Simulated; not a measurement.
**Relaxing ZrH**

Method: DFT PBEsol, scalar-relativistic, plane waves, PAW. Run with 420 eV cutoff, 16×16×10 k-mesh, Gaussian smearing of 0.10 eV, no spin polarisation.

What was changed: biaxial strain in the a-b plane, c and atoms relaxed: -1.0 %.

Command:

```bash
dft run input.yaml --threads 1 --pin off --max-ram 2560MiB --backend cpu --events-out ev --progress --plain --runs-dir out
```

Input:

```yaml
crystal:
  lattice:
    - [3.1583735621, 0.0, 0.0]
    - [0.0, 3.1583735621, 0.0]
    - [0.0, 0.0, 5.0204503266]
  atoms:
    - { symbol: Zr, position: [0.0, 0.5, 0.0] }
    - { symbol: Zr, position: [0.5, 0.0, 0.5] }
    - { symbol: H, position: [0.0, 0.0, 0.75] }
    - { symbol: H, position: [0.0, 0.0, 0.25] }
basis:
  ecutwfc: 420
kpoints:
  mp_grid: { grid: [16, 16, 10] }
hamiltonian:
  xc: pbesol
scf:
  occupations: { method: gaussian, width: 0.1 }
output:
  forces: true
  stress: true
  eigenvalues: true
relax:
  adjacent_minimum: "off"
  f_tol: 0.008
  max_steps: 40
  cell: { stress_tol: 0.015, fix: [a, b, gamma] }
```

F is the free energy. Steps run on the plane waves of an earlier cell, but the last one, and at times one on the way, on a freshly chosen basis, so a repeated geometry can differ a little in energy. The held parts of the cell keep their stress, so P needn't end at zero.

Steps:

```
step F − F(1) (eV) largest force component (eV/Å) V (Å³/atom) P (GPa)
   1         0.0000                           0.000       12.520     1.68
   2         0.0014                           0.000       12.665     0.11
   3        -0.0005                           0.000       12.574     1.09
   4        -0.0006                           0.000       12.574     1.09
```

Relaxed structure:

```cif
data_structure
_symmetry_space_group_name_H-M 'P 1'
_symmetry_Int_Tables_number 1
_cell_length_a 3.1584
_cell_length_b 3.1584
_cell_length_c 5.0420
_cell_angle_alpha 90.000
_cell_angle_beta 90.000
_cell_angle_gamma 90.000
_cell_volume 50.30
loop_
_atom_site_label
_atom_site_type_symbol
_atom_site_fract_x
_atom_site_fract_y
_atom_site_fract_z
_atom_site_occupancy
Zr1 Zr 0.00000 0.50000 0.00000 1
Zr2 Zr 0.50000 0.00000 0.50000 1
H1 H 0.00000 0.00000 0.75000 1
H2 H 0.00000 0.00000 0.25000 1
```

Symmetry: P4_2/mmc, No. 131, tetragonal system. Conventional cell: a = 3.158 Å, b = 3.158 Å, c = 5.042 Å, α = 90.00°, β = 90.00°, γ = 90.00°. Zr (site symmetry mmm) has 4 H at 2.02 Å as nearest neighbours. H (site symmetry -4m2) is surrounded by 4 Zr at 2.02 Å.

The run converged. Time: 40 s on 1 thread of Arm Neoverse V2 (shared host), peak memory 0.48 GiB.